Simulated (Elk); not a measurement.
## Trends among crystals of one structure type (Fm-3m)

All 4 crystals share space group Fm-3m (No. 225) and the same kinds of sites, 2 atoms in the primitive cell. They are database entries and needn't be the stable phases. The set is a selection: crystals with gaps under 0.25 eV or an unconverged potential were left out. Cells are as listed.

Quantity: Kohn-Sham gaps on a k mesh. Level: TB-mBJ, all-electron APW+lo in Elk 11.2.3 with local patches, scalar-relativistic. Semilocal means LDA or PBEsol, as marked.

```json
{"crystal": "CsH", "cell (conventional)": "a = 6.376 Å", "k mesh": "12×12×12", "smearing (eV)": "0.03", "semilocal": "PBEsol", "semilocal gap (eV)": "?", "TB-mBJ gap (eV)": "?", "c": "?"}
{"crystal": "KF", "cell (conventional)": "a = 5.344 Å", "k mesh": "10×10×10", "smearing (eV)": "0.03", "semilocal": "LDA", "semilocal gap (eV)": "5.80", "TB-mBJ gap (eV)": "10.20", "c": "1.53"}
{"crystal": "KI", "cell (conventional)": "a = 7.066 Å", "k mesh": "12×12×12", "smearing (eV)": "0.03", "semilocal": "LDA", "semilocal gap (eV)": "3.61", "TB-mBJ gap (eV)": "5.85", "c": "1.30"}
{"crystal": "LiH", "cell (conventional)": "a = 4.074 Å", "k mesh": "20×20×20", "smearing (eV)": "0.03", "semilocal": "LDA", "semilocal gap (eV)": "2.66", "TB-mBJ gap (eV)": "5.03", "c": "1.23"}
```

Question: What did the calculation give for CsH?

Answer: semilocal gap = 2.15 eV, TB-mBJ gap = 4.37 eV, c = 1.31.

Known limits: no spin-orbit coupling on heavy atoms (CsH, KI); TB-mBJ has no energy functional, levels alone carry meaning.

Run times: 8 timed runs behind this (inputs of 2 atoms) took 3 to 18 s of wall time each (median 13 s), on one thread of various Arm Neoverse and Intel Xeon processors. Launch command: `OMP_NUM_THREADS=1 elk`. The hosts were shared with other jobs.
